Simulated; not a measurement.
Runs of the program on LuAs. The structure is cubic, space group Fm-3m (No. 225). Conventional cell: a = 5.676 Å, b = 5.676 Å, c = 5.676 Å, α = 90.00°, β = 90.00°, γ = 90.00°. Lu (site symmetry m-3m) is surrounded by 6 As at 2.84 Å. As (site symmetry m-3m) is surrounded by 6 Lu at 2.84 Å. The cell is a database's computed one.

| task | level | spin | cell | k mesh | smearing | points for each segment of the path | atoms under strain | gap on the mesh (eV) | pressure (GPa) |
| --- | --- | --- | --- | --- | --- | --- | --- | --- | --- |
| band structure | LDA | off | as given | 8 × 8 × 8 | fermi-dirac 0.05 eV | 14 | - | none | -5.5 |
| band structure | PBE | SOC, no magnetisation | as given | 6 × 6 × 6 | fermi-dirac 0.05 eV | 14 | - | none | 0.7 |
| single point | PBE | off | as given | 8 × 8 × 8 | gaussian 0.011 eV | - | - | none | (a) |
| relaxation of cell and atoms | BLYP+D4 | off | relaxed | 8 × 8 × 8 | fermi-dirac 0.05 eV | - | - | - | 0.0 |
| elastic constants | LDA | off | as given | 6 × 6 × 6 | fermi-dirac 0.05 eV | - | relaxed | none | -5.4 |

Alike in all rows: potentials or basis built-in PAW; cutoff (eV) 420.

Question: Estimate the missing entries.

Answer: (a) 0.9.

Caveats: the PAW data sets come from PBE, with cores solved anew for the run's functional, which leaves a small shift of forces and pressure (some runs); spin-orbit coupling is left out, which moves the levels of the heavy elements (some runs); the plane-wave basis is chosen anew once the cell has moved, so the energies of steps on either side of that aren't comparable (some runs); the cell is more than 3 GPa from zero pressure, which shifts response properties (some runs); elastic constants of metals need much finer meshes, so these are rough (some runs).

A k mesh can miss the band edges, and rows without SOC leave out spin-orbit coupling on As, Lu.

A gap of «none» marks a metal or a gap under the smearing width.

Wall-clock times with 2 atoms in the input: PBE single point, 1.4 s; LDA band structure, 4.3 s; BLYP+D4 cell relaxation, 4.7 s; LDA elastic-constant run, 7.7 s; PBE band structure with spin-orbit coupling, 23 s. They ran on 2 threads of Arm Neoverse V1. Launch command: `dft run input.yaml --threads 2 --pin off --max-ram 5632MiB --backend cpu --events-out ev --progress --plain --runs-dir out`. Each time covers all that its run computed. The hosts were shared, and the program was a development build.
